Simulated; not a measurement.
# S vacancy in Zn₂SeS

The calculation used DFT PBE, scalar-relativistic, plane waves, PAW. (420 eV cutoff, 1×1×1 k-mesh, Gaussian smearing of 0.01 eV, collinear spin in charge +1 alone)

Host crystal, relaxed:

```
Zn Se S
1.0
     3.95028    0.00000    0.00000
     0.00000    3.95028    0.00000
     0.00000    0.00000    5.58667
Zn Se S
2 1 1
Direct
  0.50000 0.00000 0.76307
  0.00000 0.50000 0.23693
  0.00000 0.00000 0.50000
  0.50000 0.50000 0.00000
```

Supercell of 16 atoms, rows in host cell vectors: 0 -2 0; 2 0 0; -1 1 1. Atoms relax at the host's cell, keeping the symmetry that the supercell leaves at the site. The cell is small, so energies carry finite-size errors of tenths of an eV. The zone centre alone is far too coarse a mesh for this cell, so the numbers show that error and aren't the defect's converged properties. The host's Kohn–Sham gap is 1.48 eV.

Defect: S vacancy, charge +2.

Command:

```bash
dft run input.yaml --threads 4 --pin off --max-ram 8192MiB --backend cpu --events-out ev --progress --plain --runs-dir out
```

The input:

```yaml
crystal:
  lattice:
    - [0.0, -7.9005679078, 0.0]
    - [7.9005679078, 0.0, 0.0]
    - [-3.9502839539, 3.9502839539, 5.5866697869]
  atoms:
    - { symbol: Zn, position: [0.8818549318, 0.6426286858, 0.7852573716] }
    - { symbol: Zn, position: [0.4034024398, 0.6426286858, 0.7852573716] }
    - { symbol: Zn, position: [0.8782623806, 0.128777512, 0.757555024] }
    - { symbol: Zn, position: [0.3792926435, 0.128777512, 0.757555024] }
    - { symbol: Zn, position: [0.371222488, 0.6217376194, 0.242444976] }
    - { symbol: Zn, position: [0.8573713142, 0.6181450682, 0.2147426284] }
    - { symbol: Zn, position: [0.371222488, 0.1207073565, 0.242444976] }
    - { symbol: Zn, position: [0.8573713142, 0.0965975602, 0.2147426284] }
    - { symbol: Se, position: [0.7539844942, 0.2539844942, 0.5] }
    - { symbol: Se, position: [0.2460155058, 0.2539844942, 0.5] }
    - { symbol: Se, position: [0.7539844942, 0.7460155058, 0.5] }
    - { symbol: Se, position: [0.2460155058, 0.7460155058, 0.5] }
    - { symbol: S, position: [0.2530586434, 0.7530586434, 0.0061172867] }
    - { symbol: S, position: [0.7469413566, 0.2469413566, -0.0061172867] }
    - { symbol: S, position: [0.25, 0.25, 0.0] }
  host:
    lattice:
      - [3.9502839539, 0.0, 0.0]
      - [0.0, 3.9502839539, 0.0]
      - [0.0, 0.0, 5.5866697869]
    atoms:
      - { symbol: Zn, position: [0.5, 0.0, 0.7630671535] }
      - { symbol: Zn, position: [0.0, 0.5, 0.2369328465] }
      - { symbol: Se, position: [0.0, 0.0, 0.5] }
      - { symbol: S, position: [0.5, 0.5, 0.0] }
total_charge: 2
basis:
  ecutwfc: 420
  xc_grid: 2
kpoints:
  mp_grid: { grid: [1, 1, 1], shift: [0.0, 0.0, 0.0] }
hamiltonian:
  xc: pbe
scf:
  occupations: { method: gaussian, width: 0.01 }
output:
  forces: true
  stress: false
  eigenvalues: true
  charged_corrections:
    defect_position: [0.75, 0.75, 0.0]
    epsilon: [[10.1236, 0.0, 0.0], [0.0, 10.1236, 0.0], [0.0, 0.0, 10.0898]]
relax:
  adjacent_minimum: "off"
  f_tol: 0.025
  max_steps: 45
```

From the output:

```
Warning: RAYON_NUM_THREADS=4 ignored (pool sized by the plan → 4); use --threads N
Crystal: 15 atoms, lattice volume = 348.714 Å³
Basis set: ecut = 420 eV, 6855 PW (Γ), exchange–correlation on 108×108×108 points (8 copies of the dense FFT grid, shifted against one another)
Bands: 106, of which v1, the nominal top of the filled ones, is band 88 counted from 1 (87 counted from 0)
Symmetry: 8 space group operations
Space group: I-4m2 (ITA 119), of the structure as read, at distance tolerance 7.0e-5 Å
k-points: 1
relax step   1: F+E_penalty+E_count = -51148.00451148 eV  Δ(F+E_penalty+E_count) = +0.000e0 eV  max|allowed force component| = 1.470e-1 eV/Å  Δτ_max = 0.0000 Å
relax step   2: F+E_penalty+E_count = -51148.02032692 eV  Δ(F+E_penalty+E_count) = -1.582e-2 eV  max|allowed force component| = 5.715e-2 eV/Å  Δτ_max = 0.0382 Å
relax step   3: F+E_penalty+E_count = -51148.02142417 eV  Δ(F+E_penalty+E_count) = -1.097e-3 eV  max|allowed force component| = 1.220e-2 eV/Å  Δτ_max = 0.0060 Å
SCF converged after 26 iterations
Free energy (F): -51148.021424 eV
E sigma→0 (E₀):  -51148.015384 eV
Fermi energy:    5.314207 eV
```

The relaxation gained 0.02 eV in 3 steps. It took 5.7 s on 4 threads of Intel(R) Xeon(R) Platinum 8488C (Sapphire Rapids), with other jobs on the host, peak memory 0.59 GiB.